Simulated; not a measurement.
# InGaAs2 (P-4m2): equation of state

How stiff is InGaAs2 in PBE, and what volume does it want? The cell is scaled to several volumes.

All numbers are computed with an electronic-structure code; they aren't measurements. Logs are shortened: lines on timing, memory, paths and dates and some standing lists are left out, and cuts for length are marked.

## 1. The crystal as given

The structure is tetragonal, space group P-4m2 (No. 115). The conventional cell has a = 4.225 Å, b = 4.225 Å, c = 5.962 Å, α = 90.00°, β = 90.00°, γ = 90.00°. In (site symmetry -4m2) is surrounded by 4 As at 2.65 Å. As (site symmetry 2mm) has 2 Ga at 2.52 Å and 2 In at 2.65 Å as nearest neighbours. Around Ga (site symmetry -4m2) lie 4 As at 2.52 Å.

The cell comes from a database or a generator and needn't be the stable form of this composition.

## 2. Single point, PBE, 25.01 Å³/atom (volume scaled by 0.94)

input.yaml

```yaml
crystal:
  lattice:
    - [4.1387524862, 0.0, 0.0]
    - [0.0, 4.1387524862, 0.0]
    - [0.0, 0.0, 5.8404373589]
  atoms:
    - { symbol: In, position: [0.0, 0.0, 0.5] }
    - { symbol: As, position: [0.0, 0.5, 0.231525] }
    - { symbol: As, position: [0.5, 0.0, 0.768475] }
    - { symbol: Ga, position: [0.5, 0.5, 0.0] }
hamiltonian:
  xc: pbe
  pseudopotentials: { kind: paw }
kpoints:
  mp_grid: { grid: [6, 6, 5] }
scf:
  occupations: { method: fermi_dirac, width: 0.05 }
output:
  forces: true
  stress: true
  eigenvalues: true
```

Potentials or basis: built-in PAW.

Launch:

```bash
> dft run input.yaml --threads 2 --pin off --max-ram 5120MiB --backend cpu --events-out ev --progress --plain --runs-dir out
```

Log:

```text
Warning: RAYON_NUM_THREADS=2 ignored (pool sized by the plan → 2); use --threads N
Engine: dft, x86_64-unknown-linux-gnu
Pseudopotentials: kind: paw
Pseudopotential: In, paw, valence charge 13, recommended cutoff 420 eV (normal), In.paw
Pseudopotential: As, paw, valence charge 15, recommended cutoff 420 eV (normal), As.paw
Pseudopotential: Ga, paw, valence charge 13, recommended cutoff 420 eV (normal), Ga.paw
Functional definition: PBE
  parameter kappa = 0.804
  parameter beta = 0.06672455060314922
  exchange = pbe_x(kappa = kappa, mu = beta*pi^2/3)
  correlation = pbe_c(beta = beta)
Crystal: 4 atoms, lattice volume = 100.042 Å³
Basis set: ecut = 420 eV, 1923 PW (Γ), exchange–correlation on 60×60×80 points (8 copies of the dense FFT grid, shifted against one another)
Bands: 34, of which v1, the nominal top of the filled ones, is band 28 counted from 1 (27 counted from 0)
Symmetry: 8 space group operations
Space group: P-4m2 (ITA 115), of the structure as read, at distance tolerance 4.6e-5 Å
k-points: 30 of 180 (time reversal used)
Non-local potential: In, projectors of the file, l = 0: 2, l = 1: 2, l = 2: 2, l = 3: 2
Non-local potential: As, projectors of the file, l = 0: 2, l = 1: 2, l = 2: 3, l = 3: 1
Non-local potential: Ga, projectors of the file, l = 0: 2, l = 1: 2, l = 2: 3, l = 3: 1
PAW form: soft (Blöchl's): semilocal exchange-correlation on the pseudo side does not see the compensation charge
PAW one-centre angular grid: In, 590 points (default); XC on 64 Gauss nodes
PAW one-centre angular grid: As, 590 points (default); XC on 64 Gauss nodes
PAW one-centre angular grid: Ga, 590 points (default); XC on 64 Gauss nodes
Initial density: superposition of atomic densities (neutral atoms: chi_scale 0, normalization atom), corrected by the library's trained network
Initial wavefunctions: pseudopotential atomic-orbital guess
Functional: x = pbe(κ = 0.804, μ = 0.2195149727645171), c = pbe(β = 0.06672455060314922)
SCF iter   1: F=—  HF=-19094.167231 eV  |F-HF|=—  |Δ(HF+E_count)|=         —  Δρ=1.95e-3  dr2=7.62e-3  ethr=1.77e-3  ⟨swp⟩=6.2  Hψ=4057  notcnv=0
preconditioner: auto → Resta (q_TF=auto, 2.477 Å⁻¹)  ε∞=3.4  [insulator: Δε(μ)=0.870 eV  Ē_g=14.334 eV  σ=0.050 eV  W_gap=0.71  n_scr=28 (ndim 8)  ℏωp=22.3 eV  f_vac=0.092  D(μ)=0.17/eV (n_scr^D=0)  ε∞_Penn≈3.4]
SCF iter   2: F=—  HF=-19094.163384 eV  |F-HF|=—  |Δ(HF+E_count)|=   3.85e-3  Δρ=1.02e-3  dr2=1.54e-3  ethr=1.36e-5  ⟨swp⟩=2.0  Hψ=1706  notcnv=0
SCF iter   3: F=—  HF=-19094.163171 eV  |F-HF|=—  |Δ(HF+E_count)|=   2.13e-4  Δρ=4.23e-4  dr2=2.26e-4  ethr=2.75e-6  ⟨swp⟩=2.0  Hψ=1513  notcnv=0  defer=2
SCF iter   4: F=—  HF=-19094.163121 eV  |F-HF|=—  |Δ(HF+E_count)|=   5.06e-5  Δρ=1.84e-4  dr2=5.01e-5  ethr=4.04e-7  ⟨swp⟩=2.0  Hψ=1513  notcnv=0  defer=2
SCF iter   5: F=—  HF=-19094.163157 eV  |F-HF|=—  |Δ(HF+E_count)|=   3.59e-5  Δρ=8.00e-5  dr2=1.02e-5  ethr=8.94e-8  ⟨swp⟩=2.0  Hψ=1176  notcnv=0  defer=2
SCF iter   6: F=—  HF=-19094.163170 eV  |F-HF|=—  |Δ(HF+E_count)|=   1.30e-5  Δρ=2.30e-5  dr2=6.35e-7  ethr=1.82e-8  ⟨swp⟩=2.0  Hψ=1513  notcnv=0  defer=2
SCF iter   7: F=-19094.163170 eV  HF=-19094.163170 eV  |F-HF|=9.36e-8  |Δ(HF+E_count)|=   5.73e-7  Δρ=1.12e-5  dr2=9.87e-8  ethr=1.79e-10  ⟨swp⟩=8.7  Hψ=4742  notcnv=0
SCF 1 converged in 7 iterations: F = -19094.163170 eV  dr2 = 9.87e-8
SCF converged after 7 iterations
Free energy (F): -19094.163170 eV
Harris-Foulkes:  -19094.163170 eV  (|F-HF|=9.36e-8)
Internal energy: -19094.161734 eV  (E = F + TS)
E sigma→0 (E₀):  -19094.162452 eV
Entropy (-TS):   -0.001436 eV (-0.359 meV/atom)
Fermi energy:    8.139401 eV
--- Per-component energies (eV) ---
  E_band       = -621.534180
  E_kinetic    = 566.814351
  E_local      = -7219.882207  (includes V_loc(G=0)·N_el)
  E_nonlocal   = -548.975301
  E_hartree    = 3574.549847
  E_xc         = -443.207292
  E_vxc        = -316.395257  (∫ρ·V_xc dr)
  E_paw        = -9815.200793  (= ΣΔE_a)
  E_vpaw       = -252.210060  (= ΣTr[D̂ρ^β])
  E_aug_tail   = -0.000080  (compensation charges beyond the density's cutoff)
  E_ewald      = -5208.260259
  E_smearing   = -0.001436  (= −TS)
  E_closure    = 0.000000  (closes the sum)
  Σ components = -19094.163170   (vs F -19094.163170, Δ=0.00e0)
--- Forces (eV/Å), atoms counted from 1 ---
  atom   1  In     0.00000000    -0.00000000    -0.00000000
  atom   2  As    -0.00000000     0.00000000    -0.12806162
  atom   3  As    -0.00000000     0.00000000     0.12806162
  atom   4  Ga     0.00000000    -0.00000000    -0.00000000
  max |Σ_I F_I| component: 3.22e-16 eV/Å
--- Stress (GPa, compression-positive) ---
        3.698870       0.000000       0.000000
        0.000000       3.698870       0.000000
        0.000000       0.000000       4.045245
  P = ⅓ Tr σ = 3.8143 GPa (38.143 kbar)
--- Band table (eV; the first three rows and the last of 30) ---
  k-point 0: bands = ["-26.9986", "-26.9986", "-26.9966", "-26.9963", "-26.9909", "-26.9909", "-26.9842", "-26.9842", "-26.9837", "-26.9829", "-6.8131", "-6.7392", "-6.7392", "-6.7054", "-6.6694", "-6.4265", "-6.2832", "-6.2832", "-6.2153", "-6.1899", "-4.2391", "-1.9625", "1.7630", "5.4963", "5.4963", "7.9702", "8.0874", "8.0902", "8.0902", "9.6210", "9.9274", "11.9218", "11.9218", "11.9263"]
  k-point 1: bands = ["-26.9986", "-26.9986", "-26.9966", "-26.9963", "-26.9910", "-26.9910", "-26.9843", "-26.9841", "-26.9836", "-26.9829", "-6.8103", "-6.7386", "-6.7386", "-6.7051", "-6.6693", "-6.4365", "-6.2844", "-6.2844", "-6.2140", "-6.1899", "-4.0935", "-2.3148", "2.2841", "5.6460", "5.6460", "6.4448", "7.6943", "7.6943", "9.4721", "9.5985", "10.3887", "11.4920", "12.4930", "12.4930"]
  k-point 2: bands = ["-26.9986", "-26.9986", "-26.9965", "-26.9963", "-26.9910", "-26.9910", "-26.9843", "-26.9840", "-26.9835", "-26.9831", "-6.8056", "-6.7376", "-6.7376", "-6.7046", "-6.6693", "-6.4521", "-6.2863", "-6.2863", "-6.2121", "-6.1900", "-3.6929", "-2.9822", "3.4640", "4.9026", "6.0374", "6.0374", "6.9886", "6.9886", "9.8233", "10.1615", "10.9562", "11.3144", "13.7453", "13.7453"]
  k-point 29: bands = ["-26.9995", "-26.9983", "-26.9953", "-26.9953", "-26.9916", "-26.9908", "-26.9837", "-26.9837", "-26.9834", "-26.9834", "-6.7991", "-6.7991", "-6.7105", "-6.6903", "-6.6862", "-6.3896", "-6.3896", "-6.2352", "-6.2343", "-6.1814", "-1.9303", "-1.9303", "1.3587", "2.4250", "4.8587", "4.9272", "5.0144", "5.0144", "11.8575", "11.8575", "11.9994", "12.0949", "14.0883", "14.0883"]
```

Wall time 2.1 s (2 threads of INTEL XEON PLATINUM 8581C at 2.30GHz (Emerald Rapids), shared host); peak memory 0.46 GiB.

What came out:

| Item | Value |
| --- | --- |
| Free energy | -19094.1632 eV |
| Pressure | 3.8 GPa |
| Largest force | 0.128 eV/Å |
| Band gap on the k mesh | none (metal or under the smearing width) |

## 3. Single point, PBE, 25.54 Å³/atom (volume scaled by 0.96)

Edit input.yaml of step 2 so:

```diff
@@ -2,5 +2,5 @@
   lattice:
-    - [4.1387524862, 0.0, 0.0]
-    - [0.0, 4.1387524862, 0.0]
-    - [0.0, 0.0, 5.8404373589]
+    - [4.1678995908, 0.0, 0.0]
+    - [0.0, 4.1678995908, 0.0]
+    - [0.0, 0.0, 5.8815685546]
   atoms:
```

Potentials or basis: built-in PAW.

Launch:

```bash
> dft run input.yaml --threads 2 --pin off --max-ram 5120MiB --backend cpu --events-out ev --progress --plain --runs-dir out
```

Wall time 2.3 s (2 threads of INTEL XEON PLATINUM 8581C at 2.30GHz (Emerald Rapids), shared host); peak memory 0.46 GiB.

The run converged. Its results:

```yaml
Free_energy: -19094.2043 eV
Pressure: 2.4 GPa
Largest_force: 0.103 eV/Å
Band_gap_on_the_k_mesh: none (metal or under the smearing width)
```

## 4. Single point, PBE, 26.07 Å³/atom (volume scaled by 0.98)

Edit input.yaml of step 3 so:

```diff
@@ -2,5 +2,5 @@
   lattice:
-    - [4.1678995908, 0.0, 0.0]
-    - [0.0, 4.1678995908, 0.0]
-    - [0.0, 0.0, 5.8815685546]
+    - [4.1966446342, 0.0, 0.0]
+    - [0.0, 4.1966446342, 0.0]
+    - [0.0, 0.0, 5.9221323782]
   atoms:
```

Launch:

```bash
> dft run input.yaml --threads 2 --pin off --max-ram 5120MiB --backend cpu --events-out ev --progress --plain --runs-dir out
```

It took 2.4 s on 2 threads of INTEL XEON PLATINUM 8581C at 2.30GHz (Emerald Rapids), shared host; peak memory 0.46 GiB.

It converged, with:

```yaml
Free_energy: -19094.2277 eV
Pressure: 1.1 GPa
Largest_force: 0.080 eV/Å
Band_gap_on_the_k_mesh: none (metal or under the smearing width)
```

## 5. Single point, PBE, 26.61 Å³/atom

Edit input.yaml of step 4 so:

```diff
@@ -2,5 +2,5 @@
   lattice:
-    - [4.1966446342, 0.0, 0.0]
-    - [0.0, 4.1966446342, 0.0]
-    - [0.0, 0.0, 5.9221323782]
+    - [4.2250012014, 0.0, 0.0]
+    - [0.0, 4.2250012014, 0.0]
+    - [0.0, 0.0, 5.962148]
   atoms:
```

Potentials or basis: built-in PAW.

Launch:

```bash
> dft run input.yaml --threads 2 --pin off --max-ram 5120MiB --backend cpu --events-out ev --progress --plain --runs-dir out
```

Log:

```text
Warning: RAYON_NUM_THREADS=2 ignored (pool sized by the plan → 2); use --threads N
Engine: dft, x86_64-unknown-linux-gnu
Pseudopotentials: kind: paw
Pseudopotential: In, paw, valence charge 13, recommended cutoff 420 eV (normal), In.paw
Pseudopotential: As, paw, valence charge 15, recommended cutoff 420 eV (normal), As.paw
Pseudopotential: Ga, paw, valence charge 13, recommended cutoff 420 eV (normal), Ga.paw
Functional definition: PBE
  parameter kappa = 0.804
  parameter beta = 0.06672455060314922
  exchange = pbe_x(kappa = kappa, mu = beta*pi^2/3)
  correlation = pbe_c(beta = beta)
Crystal: 4 atoms, lattice volume = 106.428 Å³
Basis set: ecut = 420 eV, 2071 PW (Γ), exchange–correlation on 60×60×80 points (8 copies of the dense FFT grid, shifted against one another)
Bands: 34, of which v1, the nominal top of the filled ones, is band 28 counted from 1 (27 counted from 0)
Symmetry: 8 space group operations
Space group: P-4m2 (ITA 115), of the structure as read, at distance tolerance 4.7e-5 Å
k-points: 30 of 180 (time reversal used)
Non-local potential: In, projectors of the file, l = 0: 2, l = 1: 2, l = 2: 2, l = 3: 2
Non-local potential: As, projectors of the file, l = 0: 2, l = 1: 2, l = 2: 3, l = 3: 1
Non-local potential: Ga, projectors of the file, l = 0: 2, l = 1: 2, l = 2: 3, l = 3: 1
[... 36 lines left out ...]
  E_ewald      = -5101.939401
  E_smearing   = -0.001406  (= −TS)
  E_closure    = 0.000000  (closes the sum)
  Σ components = -19094.234930   (vs F -19094.234930, Δ=0.00e0)
--- Forces (eV/Å), atoms counted from 1 ---
  atom   1  In     0.00000000     0.00000000     0.00000000
  atom   2  As    -0.00000000     0.00000000    -0.05852238
  atom   3  As    -0.00000000     0.00000000     0.05852238
  atom   4  Ga     0.00000000     0.00000000     0.00000000
  max |Σ_I F_I| component: 6.25e-17 eV/Å
--- Stress (GPa, compression-positive) ---
       -0.106851       0.000000      -0.000000
        0.000000      -0.106851       0.000000
       -0.000000       0.000000       0.180537
  P = ⅓ Tr σ = -0.0111 GPa (-0.111 kbar)
--- Band table (eV; the first three rows and the last of 30) ---
  k-point 0: bands = ["-27.7482", "-27.7482", "-27.7464", "-27.7463", "-27.7394", "-27.7394", "-27.7346", "-27.7340", "-27.7339", "-27.7338", "-7.5132", "-7.4596", "-7.4596", "-7.4322", "-7.3994", "-7.1046", "-6.9848", "-6.9848", "-6.9263", "-6.9109", "-4.6458", "-2.6273", "1.2163", "4.8940", "4.8940", "6.9147", "7.1751", "7.2771", "7.2771", "8.8979", "9.1068", "11.0830", "11.0830", "11.0881"]
  k-point 1: bands = ["-27.7482", "-27.7482", "-27.7464", "-27.7463", "-27.7394", "-27.7394", "-27.7345", "-27.7340", "-27.7339", "-27.7338", "-7.5116", "-7.4592", "-7.4592", "-7.4320", "-7.3994", "-7.1107", "-6.9856", "-6.9856", "-6.9254", "-6.9109", "-4.5149", "-2.9259", "1.6739", "5.0326", "5.0326", "5.5313", "6.9221", "6.9221", "8.4682", "8.8619", "9.5123", "10.6699", "11.6057", "11.6057"]
  k-point 2: bands = ["-27.7482", "-27.7482", "-27.7464", "-27.7463", "-27.7394", "-27.7394", "-27.7345", "-27.7341", "-27.7340", "-27.7338", "-7.5089", "-7.4586", "-7.4586", "-7.4317", "-7.3994", "-7.1203", "-6.9868", "-6.9868", "-6.9240", "-6.9110", "-4.1560", "-3.5094", "2.7430", "4.0809", "5.3936", "5.3936", "6.2796", "6.2796", "9.0243", "9.3205", "10.0640", "10.3126", "12.7712", "12.7712"]
  k-point 29: bands = ["-27.7489", "-27.7480", "-27.7456", "-27.7456", "-27.7398", "-27.7393", "-27.7346", "-27.7346", "-27.7333", "-27.7333", "-7.5038", "-7.5038", "-7.4341", "-7.4205", "-7.4123", "-7.0727", "-7.0727", "-6.9480", "-6.9461", "-6.8992", "-2.6060", "-2.6060", "0.8113", "1.8455", "4.3140", "4.3701", "4.4673", "4.4673", "11.0127", "11.0127", "11.0133", "11.0628", "13.0868", "13.0868"]
```

It took 2.5 s on 2 threads of INTEL XEON PLATINUM 8581C at 2.30GHz (Emerald Rapids), shared host; peak memory 0.46 GiB.

Results:

* Free energy: -19094.2349 eV
* Pressure: 0.0 GPa
* Largest force: 0.059 eV/Å
* Band gap on the k mesh: none (metal or under the smearing width)

## 6. Single point, PBE, 27.14 Å³/atom (volume scaled by 1.02)

Edit input.yaml of step 5 so:

```diff
@@ -2,5 +2,5 @@
   lattice:
-    - [4.2250012014, 0.0, 0.0]
-    - [0.0, 4.2250012014, 0.0]
-    - [0.0, 0.0, 5.962148]
+    - [4.2529821572, 0.0, 0.0]
+    - [0.0, 4.2529821572, 0.0]
+    - [0.0, 0.0, 6.0016335746]
   atoms:
@@ -21 +21,5 @@
   eigenvalues: true
+  write_density: true
+  write_potential: true
+  elf: true
+  volumetric_format: npy
```

Potentials or basis: built-in PAW.

Launch:

```bash
> dft run input.yaml --threads 2 --pin off --max-ram 5120MiB --backend cpu --events-out ev --progress --plain --runs-dir out
```

Wall time 3.1 s (2 threads of INTEL XEON PLATINUM 8581C at 2.30GHz (Emerald Rapids), shared host); peak memory 0.49 GiB.

It converged, with:

```yaml
Free_energy: -19094.2279 eV
Pressure: -1.0 GPa
Largest_force: 0.039 eV/Å
Band_gap_on_the_k_mesh: none (metal or under the smearing width)
```

## 7. Single point, PBE, 27.67 Å³/atom (volume scaled by 1.04)

Edit input.yaml of step 6 so:

```diff
@@ -2,5 +2,5 @@
   lattice:
-    - [4.2529821572, 0.0, 0.0]
-    - [0.0, 4.2529821572, 0.0]
-    - [0.0, 0.0, 6.0016335746]
+    - [4.2805996983, 0.0, 0.0]
+    - [0.0, 4.2805996983, 0.0]
+    - [0.0, 0.0, 6.0406063132]
   atoms:
```

Launch:

```bash
> dft run input.yaml --threads 2 --pin off --max-ram 5120MiB --backend cpu --events-out ev --progress --plain --runs-dir out
```

Wall time 3.2 s (2 threads of INTEL XEON PLATINUM 8581C at 2.30GHz (Emerald Rapids), shared host); peak memory 0.45 GiB.

It converged, with:

| Property | Result |
| --- | --- |
| Free energy | -19094.2081 eV |
| Pressure | -1.9 GPa |
| Largest force | 0.021 eV/Å |
| Band gap on the k mesh | none (metal or under the smearing width) |

## 8. Single point, PBE, 28.20 Å³/atom (volume scaled by 1.06)

Edit input.yaml of step 7 so:

```diff
@@ -2,5 +2,5 @@
   lattice:
-    - [4.2805996983, 0.0, 0.0]
-    - [0.0, 4.2805996983, 0.0]
-    - [0.0, 0.0, 6.0406063132]
+    - [4.3078653997, 0.0, 0.0]
+    - [0.0, 4.3078653997, 0.0]
+    - [0.0, 0.0, 6.07908255]
   atoms:
```

Launch:

```bash
> dft run input.yaml --threads 2 --pin off --max-ram 5120MiB --backend cpu --events-out ev --progress --plain --runs-dir out
```

It took 3.2 s on 2 threads of INTEL XEON PLATINUM 8581C at 2.30GHz (Emerald Rapids), shared host; peak memory 0.49 GiB.

It converged, with:

* Free energy: -19094.1770 eV
* Pressure: -2.7 GPa
* Largest force: 0.005 eV/Å
* Band gap on the k mesh: none (metal or under the smearing width)

## 9. Equation of state, PBE

Potentials or basis: built-in PAW.

This step only gathers the single runs of the series.

What came out:

| Item | Value |
| --- | --- |
| Equilibrium volume | 26.60 Å³/atom |
| Bulk modulus at fixed shape and positions | 54 GPa |
| Pressure derivative of the bulk modulus | 4.7 |

Energy against volume, from the lowest point:
```
volume (Å³/atom)  energy (meV/atom)
          25.011              17.94
          25.543               7.65
          26.075               1.82
          26.607               0.00
          27.139               1.76
          27.671               6.70
          28.203              14.48
```

Caveat: the cell was scaled at fixed shape and fractional positions, which overstates the stiffness of a crystal with free parameters, most of all of layers and chains.
